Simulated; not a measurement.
**Sn$_{2}$SeS: consecutive steps of a trajectory**

These are results of DFT PBEsol, scalar-relativistic, plane waves, PAW, not measurements. The runs took a 420 eV cutoff, a shifted (0.5, 0.5, 0.0 steps) 2×2×1 mesh and Fermi–Dirac smearing (0.039 eV). The mesh is coarse. No spin polarisation.

16 atoms, starting at 1.01 times the perfect crystal's volume (space group Pmc2_1, the cell as given, not relaxed at this level); constant energy, velocities drawn at 450 K, fixed cell; 36 steps of 3 fs. The run is short and not equilibrated.

Positions in Å, velocities in 0.01 Å/fs, forces in eV/Å; dE is the potential energy from the first frame shown.

```xyz
16
Lattice="4.0519 -4.6672 0.0000 4.0519 4.6672 0.0000 0.0000 0.0000 11.5278" Properties=species:S:1:pos:R:3:v100:R:3:forces:R:3 pbc="T T T" time_fs=36.00 dE_eV=0.0000 T_K=298
Sn    4.0568   -4.1605    7.1224    0.0259   -0.0033    0.0526    0.0957   -0.3767    0.3183
Sn    4.0266    0.4830    7.1384   -0.0207   -0.0375    0.0687    0.4474   -0.0662    0.0600
Sn    3.9975   -0.4442    1.2857   -0.1481    0.1289   -0.1321    0.0460   -0.0389    0.4634
Sn    3.9317    4.2141    1.3783   -0.2683    0.0819    0.0695    0.6134   -0.2776   -0.0376
Sn    2.1072    1.6325    4.3187    0.1805   -0.1346   -0.0501   -0.4147   -0.1722    0.1805
Sn    6.1279    1.6718    4.2946    0.1437   -0.0186   -0.2218    0.0355   -0.0443   -0.5767
Sn    6.1110   -1.7156   10.2027    0.0805   -0.0824    0.1726   -0.1167    0.2482   -0.6991
Sn    1.9871   -1.7152   10.0858   -0.1029   -0.0496   -0.1232    0.0573    0.5470   -0.4255
Se    4.0387   -0.9602    4.1419    0.0025    0.4490    0.2471    0.2189   -0.2444    0.0170
Se    4.0578    3.4461    4.1091    0.0478   -0.1561    0.2067    0.2059    0.5035    0.3374
Se    4.0084   -3.4776    9.8910   -0.0651    0.0675    0.2372    0.3406   -0.4825    0.2069
Se    4.0689    1.1215    9.8538    0.0329   -0.0939    0.1840   -0.1021   -0.3281    0.5325
S     6.1924   -1.3924    7.5151    0.2567   -0.3485   -0.1044   -0.1373    0.4766   -0.0228
S     2.2129   -1.2899    7.3660    0.2414   -0.2458   -0.4677   -0.6707    0.0035    0.1226
S     2.0519    1.2804    1.8150   -0.0394    0.1725   -0.3763   -0.2619   -0.1287   -0.9679
S     6.0912    1.2082    1.4927   -0.0980    0.1925   -0.6000   -0.3573    0.3806    0.4911
16
Lattice="4.0519 -4.6672 0.0000 4.0519 4.6672 0.0000 0.0000 0.0000 11.5278" Properties=species:S:1:pos:R:3:v100:R:3:forces:R:3 pbc="T T T" time_fs=39.00 dE_eV=0.0132 T_K=291
Sn    4.0576   -4.1607    7.1241    0.0282   -0.0126    0.0604    0.0945   -0.3839    0.3277
Sn    4.0261    0.4818    7.1405   -0.0096   -0.0391    0.0703    0.4598   -0.0649    0.0633
Sn    3.9931   -0.4404    1.2819   -0.1469    0.1279   -0.1207    0.0547   -0.0427    0.4709
Sn    3.9238    4.2164    1.3803   -0.2531    0.0750    0.0685    0.6303   -0.2871   -0.0432
Sn    2.1125    1.6284    4.3173    0.1702   -0.1390   -0.0465   -0.4311   -0.1825    0.1212
Sn    6.1322    1.6713    4.2878    0.1445   -0.0196   -0.2359    0.0344   -0.0334   -0.5773
Sn    6.1134   -1.7180   10.2076    0.0775   -0.0763    0.1553   -0.1252    0.2475   -0.7186
Sn    1.9841   -1.7164   10.0819   -0.1014   -0.0361   -0.1337    0.0655    0.5587   -0.4364
Se    4.0389   -0.9469    4.1493    0.0106    0.4398    0.2471    0.2219   -0.2540   -0.0192
Se    4.0594    3.4417    4.1155    0.0555   -0.1372    0.2186    0.2145    0.5269    0.3143
Se    4.0066   -3.4758    9.8982   -0.0524    0.0496    0.2442    0.3512   -0.4959    0.1772
Se    4.0698    1.1185    9.8596    0.0290   -0.1062    0.2033   -0.1110   -0.3403    0.5198
S     6.1999   -1.4022    7.5120    0.2441   -0.3051   -0.1055   -0.1430    0.4862    0.0000
S     2.2192   -1.2973    7.3521    0.1802   -0.2458   -0.4549   -0.6848   -0.0048    0.1619
S     2.0503    1.2854    1.8024   -0.0633    0.1614   -0.4603   -0.2671   -0.1176   -0.8922
S     6.0878    1.2145    1.4754   -0.1306    0.2271   -0.5539   -0.3646    0.3878    0.5306
16
Lattice="4.0519 -4.6672 0.0000 4.0519 4.6672 0.0000 0.0000 0.0000 11.5278" Properties=species:S:1:pos:R:3:v100:R:3:forces:R:3 pbc="T T T" time_fs=42.00 dE_eV=0.0205 T_K=287
Sn    4.0585   -4.1612    7.1260    0.0305   -0.0220    0.0685    0.0923   -0.3888    0.3362
Sn    4.0260    0.4806    7.1426    0.0017   -0.0407    0.0719    0.4671   -0.0678    0.0689
Sn    3.9887   -0.4366    1.2785   -0.1454    0.1268   -0.1092    0.0637   -0.0461    0.4756
Sn    3.9165    4.2186    1.3824   -0.2376    0.0680    0.0674    0.6382   -0.2889   -0.0468
Sn    2.1174    1.6241    4.3159    0.1595   -0.1435   -0.0444   -0.4443   -0.1908    0.0510
Sn    6.1365    1.6707    4.2805    0.1453   -0.0203   -0.2500    0.0326   -0.0237   -0.5761
Sn    6.1157   -1.7202   10.2120    0.0744   -0.0703    0.1376   -0.1333    0.2456   -0.7337
Sn    1.9810   -1.7173   10.0778   -0.0997   -0.0224   -0.1445    0.0745    0.5659   -0.4468
Se    4.0393   -0.9338    4.1568    0.0187    0.4304    0.2457    0.2235   -0.2612   -0.0536
Se    4.0611    3.4379    4.1222    0.0635   -0.1175    0.2297    0.2201    0.5463    0.2895
Se    4.0053   -3.4746    9.9056   -0.0394    0.0312    0.2502    0.3577   -0.5055    0.1475
Se    4.0706    1.1152    9.8660    0.0247   -0.1188    0.2220   -0.1192   -0.3494    0.5041
S     6.2070   -1.4107    7.5088    0.2309   -0.2609   -0.1046   -0.1495    0.4925    0.0197
S     2.2237   -1.3047    7.3387    0.1181   -0.2465   -0.4386   -0.6904   -0.0093    0.1995
S     2.0481    1.2901    1.7874   -0.0875    0.1513   -0.5367   -0.2698   -0.1058   -0.8009
S     6.0834    1.2219    1.4595   -0.1635    0.2621   -0.5044   -0.3634    0.3869    0.5660
16
Lattice="4.0519 -4.6672 0.0000 4.0519 4.6672 0.0000 0.0000 0.0000 11.5278" Properties=species:S:1:pos:R:3:v100:R:3:forces:R:3 pbc="T T T" time_fs=45.00 dE_eV=0.0220 T_K=286
Sn    4.0595   -4.1620    7.1282    0.0327   -0.0315    0.0768    0.0894   -0.3915    0.3437
Sn    4.0262    0.4794    7.1448    0.0131   -0.0425    0.0736    0.4695   -0.0752    0.0766
Sn    3.9844   -0.4328    1.2754   -0.1438    0.1257   -0.0975    0.0728   -0.0490    0.4776
Sn    3.9096    4.2205    1.3844   -0.2221    0.0610    0.0662    0.6372   -0.2828   -0.0486
Sn    2.1221    1.6198    4.3146    0.1486   -0.1482   -0.0441   -0.4540   -0.1963   -0.0264
Sn    6.1409    1.6701    4.2728    0.1461   -0.0208   -0.2640    0.0303   -0.0152   -0.5734
Sn    6.1179   -1.7222   10.2159    0.0710   -0.0644    0.1196   -0.1409    0.2426   -0.7446
Sn    1.9781   -1.7178   10.0733   -0.0977   -0.0086   -0.1555    0.0843    0.5687   -0.4568
Se    4.0400   -0.9211    4.1641    0.0269    0.4207    0.2432    0.2238   -0.2662   -0.0861
Se    4.0632    3.4347    4.1293    0.0716   -0.0972    0.2398    0.2225    0.5612    0.2631
Se    4.0043   -3.4739    9.9132   -0.0263    0.0126    0.2550    0.3603   -0.5111    0.1181
Se    4.0713    1.1114    9.8729    0.0202   -0.1317    0.2402   -0.1266   -0.3552    0.4856
S     6.2137   -1.4179    7.5057    0.2170   -0.2163   -0.1020   -0.1571    0.4958    0.0365
S     2.2263   -1.3121    7.3258    0.0559   -0.2473   -0.4190   -0.6878   -0.0096    0.2352
S     2.0451    1.2945    1.7702   -0.1119    0.1423   -0.6044   -0.2699   -0.0941   -0.6979
S     6.0780    1.2303    1.4451   -0.1959    0.2966   -0.4519   -0.3538    0.3779    0.5974
16
Lattice="4.0519 -4.6672 0.0000 4.0519 4.6672 0.0000 0.0000 0.0000 11.5278" Properties=species:S:1:pos:R:3:v100:R:3:forces:R:3 pbc="T T T" time_fs=48.00 dE_eV=0.0184 T_K=288
Sn    4.0605   -4.1631    7.1306    0.0348   -0.0411    0.0853    0.0858   -0.3923    0.3499
Sn    4.0268    0.4781    7.1470    0.0245   -0.0444    0.0756    0.4671   -0.0870    0.0861
Sn    3.9801   -0.4290    1.2726   -0.1419    0.1244   -0.0859    0.0817   -0.0510    0.4772
Sn    3.9032    4.2222    1.3863   -0.2067    0.0543    0.0650    0.6280   -0.2693   -0.0487
Sn    2.1263    1.6152    4.3133    0.1374   -0.1530   -0.0457   -0.4601   -0.1985   -0.1072
Sn    6.1453    1.6694    4.2647    0.1468   -0.0210   -0.2779    0.0272   -0.0080   -0.5694
Sn    6.1200   -1.7241   10.2192    0.0675   -0.0585    0.1013   -0.1480    0.2384   -0.7516
Sn    1.9752   -1.7178   10.0684   -0.0955    0.0052   -0.1667    0.0948    0.5668   -0.4665
Se    4.0409   -0.9086    4.1713    0.0351    0.4109    0.2395    0.2231   -0.2692   -0.1164
Se    4.0654    3.4321    4.1366    0.0798   -0.0765    0.2490    0.2216    0.5716    0.2354
Se    4.0037   -3.4738    9.9209   -0.0131   -0.0062    0.2588    0.3588   -0.5129    0.0892
Se    4.0718    1.1073    9.8804    0.0155   -0.1448    0.2576   -0.1330   -0.3573    0.4644
S     6.2200   -1.4237    7.5027    0.2025   -0.1715   -0.0981   -0.1657    0.4962    0.0506
S     2.2270   -1.3195    7.3136   -0.0058   -0.2480   -0.3962   -0.6773   -0.0054    0.2691
S     2.0414    1.2987    1.7511   -0.1362    0.1343   -0.6624   -0.2675   -0.0832   -0.5870
S     6.0716    1.2397    1.4324   -0.2270    0.3300   -0.3967   -0.3363    0.3612    0.6249
16
Lattice="4.0519 -4.6672 0.0000 4.0519 4.6672 0.0000 0.0000 0.0000 11.5278" Properties=species:S:1:pos:R:3:v100:R:3:forces:R:3 pbc="T T T" time_fs=51.00 dE_eV=0.0102 T_K=292
Sn    4.0616   -4.1645    7.1333    0.0368   -0.0506    0.0939    0.0817   -0.3911    0.3548
Sn    4.0277    0.4767    7.1493    0.0358   -0.0468    0.0779    0.4602   -0.1030    0.0970
Sn    3.9759   -0.4253    1.2702   -0.1398    0.1232   -0.0743    0.0901   -0.0519    0.4746
Sn    3.8972    4.2238    1.3883   -0.1916    0.0480    0.0639    0.6114   -0.2490   -0.0472
Sn    2.1303    1.6106    4.3119    0.1262   -0.1579   -0.0493   -0.4625   -0.1970   -0.1883
Sn    6.1497    1.6688    4.2561    0.1474   -0.0212   -0.2917    0.0233   -0.0022   -0.5642
Sn    6.1219   -1.7257   10.2219    0.0638   -0.0528    0.0830   -0.1543    0.2331   -0.7549
Sn    1.9723   -1.7175   10.0633   -0.0931    0.0190   -0.1782    0.1058    0.5605   -0.4758
Se    4.0421   -0.8964    4.1785    0.0433    0.4010    0.2347    0.2214   -0.2704   -0.1441
Se    4.0680    3.4301    4.1442    0.0878   -0.0554    0.2571    0.2174    0.5772    0.2065
Se    4.0035   -3.4743    9.9287   -0.0001   -0.0249    0.2616    0.3532   -0.5111    0.0610
Se    4.0722    1.1027    9.8884    0.0105   -0.1579    0.2742   -0.1383   -0.3554    0.4407
S     6.2259   -1.4281    7.4998    0.1871   -0.1268   -0.0930   -0.1755    0.4938    0.0620
S     2.2259   -1.3269    7.3020   -0.0661   -0.2481   -0.3704   -0.6593    0.0030    0.3013
S     2.0369    1.3026    1.7304   -0.1601    0.1272   -0.7101   -0.2627   -0.0739   -0.4717
S     6.0644    1.2501    1.4213   -0.2563    0.3616   -0.3392   -0.3117    0.3376    0.6483
16
Lattice="4.0519 -4.6672 0.0000 4.0519 4.6672 0.0000 0.0000 0.0000 11.5278" Properties=species:S:1:pos:R:3:v100:R:3:forces:R:3 pbc="T T T" time_fs=54.00 dE_eV=-0.0019 T_K=299
Sn    4.0627   -4.1661    7.1362    0.0388   -0.0601    0.1026    0.0771   -0.3879    0.3581
Sn    4.0290    0.4753    7.1517    0.0469   -0.0495    0.0804    0.4493   -0.1227    0.1087
Sn    3.9717   -0.4216    1.2682   -0.1375    0.1219   -0.0628    0.0977   -0.0517    0.4701
Sn    3.8917    4.2251    1.3902   -0.1769    0.0422    0.0628    0.5886   -0.2230   -0.0442
Sn    2.1339    1.6058    4.3103    0.1149   -0.1626   -0.0548   -0.4612   -0.1915   -0.2666
Sn    6.1542    1.6682    4.2472    0.1479   -0.0212   -0.3054    0.0184    0.0024   -0.5578
Sn    6.1238   -1.7272   10.2241    0.0600   -0.0472    0.0646   -0.1599    0.2268   -0.7549
Sn    1.9696   -1.7167   10.0577   -0.0904    0.0325   -0.1899    0.1173    0.5497   -0.4847
Se    4.0435   -0.8845    4.1854    0.0513    0.3911    0.2290    0.2189   -0.2701   -0.1692
Se    4.0707    3.4288    4.1520    0.0956   -0.0342    0.2641    0.2101    0.5780    0.1767
Se    4.0037   -3.4753    9.9366    0.0127   -0.0436    0.2633    0.3436   -0.5058    0.0336
Se    4.0725    1.0978    9.8969    0.0054   -0.1708    0.2898   -0.1421   -0.3495    0.4148
S     6.2313   -1.4313    7.4971    0.1707   -0.0825   -0.0870   -0.1866    0.4888    0.0710
S     2.2231   -1.3344    7.2913   -0.1245   -0.2473   -0.3419   -0.6345    0.0153    0.3317
S     2.0318    1.3063    1.7085   -0.1835    0.1209   -0.7475   -0.2555   -0.0666   -0.3549
S     6.0563    1.2614    1.4120   -0.2830    0.3907   -0.2798   -0.2812    0.3080    0.6676
```

Question: What is the next frame?

Answer:
```xyz
16
Lattice="4.0519 -4.6672 0.0000 4.0519 4.6672 0.0000 0.0000 0.0000 11.5278" Properties=species:S:1:pos:R:3:v100:R:3:forces:R:3 pbc="T T T" time_fs=57.00 dE_eV=-0.0171 T_K=306
Sn    4.0639   -4.1681    7.1395    0.0406   -0.0695    0.1113    0.0723   -0.3829    0.3597
Sn    4.0305    0.4737    7.1541    0.0577   -0.0528    0.0832    0.4351   -0.1454    0.1210
Sn    3.9676   -0.4180    1.2665   -0.1350    0.1207   -0.0514    0.1044   -0.0501    0.4639
Sn    3.8866    4.2263    1.3920   -0.1629    0.0371    0.0617    0.5609   -0.1927   -0.0400
Sn    2.1372    1.6008    4.3086    0.1037   -0.1672   -0.0622   -0.4562   -0.1822   -0.3400
Sn    6.1586    1.6675    4.2378    0.1483   -0.0211   -0.3189    0.0126    0.0056   -0.5500
Sn    6.1255   -1.7286   10.2258    0.0560   -0.0417    0.0462   -0.1647    0.2196   -0.7520
Sn    1.9669   -1.7155   10.0519   -0.0874    0.0458   -0.2019    0.1291    0.5347   -0.4930
Se    4.0452   -0.8730    4.1922    0.0593    0.3812    0.2223    0.2157   -0.2683   -0.1914
Se    4.0737    3.4280    4.1600    0.1032   -0.0131    0.2700    0.1999    0.5741    0.1462
Se    4.0043   -3.4769    9.9445    0.0251   -0.0619    0.2641    0.3302   -0.4972    0.0073
Se    4.0725    1.0925    9.9058    0.0001   -0.1834    0.3045   -0.1444   -0.3393    0.3870
S     6.2361   -1.4331    7.4946    0.1533   -0.0387   -0.0803   -0.1990    0.4810    0.0779
S     2.2185   -1.3418    7.2815   -0.1804   -0.2452   -0.3106   -0.6037    0.0310    0.3602
S     2.0259    1.3098    1.6856   -0.2061    0.1151   -0.7743   -0.2460   -0.0615   -0.2391
S     6.0474    1.2735    1.4045   -0.3068    0.4169   -0.2189   -0.2461    0.2736    0.6823
```

Cost: 1 run of about 7.1 core-minutes (earlier runs that led there not counted), on Arm Neoverse V1 (shared hosts).